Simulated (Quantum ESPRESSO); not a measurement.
# CdAs2 under changes of volume

One of the cells (25.444 Å³/atom); the others are scaled copies at fixed shape and fractional positions:

```xyz
6
Lattice="-4.0191 4.0191 2.3628 4.0191 -4.0191 2.3628 4.0191 4.0191 -2.3628" Properties=species:S:1:pos:R:3 pbc="T T T"
Cd    0.0000    0.0000    0.0000
Cd    0.0000    4.0191    1.1814
As    2.0095    0.4960    1.7721
As    0.4960    2.0095    2.9535
As    2.0095    3.5231   -0.5907
As    3.5231    2.0095    0.5907
```

The cell is a database's computed one.

| Property | Result |
| --- | --- |
| Program | Quantum ESPRESSO 7.5 |
| Functional | LDA |
| Potentials or basis | GBRV 1.5 LDA |
| Cutoff | 612 eV |
| Density cutoff | 4898 eV |
| k mesh | 7 × 7 × 7 |
| Occupations | fermi-dirac, width 0.05 eV |
| Spin | no spin polarisation |

```csv
volume (Å³/atom),energy over the lowest point (meV/atom),pressure (GPa)
23.917,1.50,1.2
24.426,0.00,-0.3
24.935,2.75,-1.5
25.444,?,?
25.953,19.10,-3.6
26.462,31.91,-4.5
26.971,47.34,-5.3
```

Task: What does the run at 25.444 Å³/atom give?

Result: Energy over the lowest point 9.26 meV/atom; pressure -2.6 GPa.

Worked out: A Birch-Murnaghan fit of order 3 (a polynomial in V^(-2/3)) to the other rows has its minimum at 24.34 Å³/atom with B0 = V·E''(V) = 65 GPa and B' = 4.7 at fixed shape and positions, which overstates the stiffness. It gives 9.26 meV/atom at 25.444 Å³/atom, against the run's 9.26, and -dE/dV = -2.6 GPa, against -2.6.

Energies are extrapolated to zero smearing.

Time and hardware: 7 timed runs behind this (LDA single point; inputs of 6 atoms) needed 1.9 to 2.1 min of wall time each (median 2 min), on 2 MPI ranks of Arm Neoverse V1. Launch command: `OMP_NUM_THREADS=1 mpirun -n 2 pw.x -nk 2 -in pw.in > pw.out`. The hosts were shared with other jobs, which can slow a run.
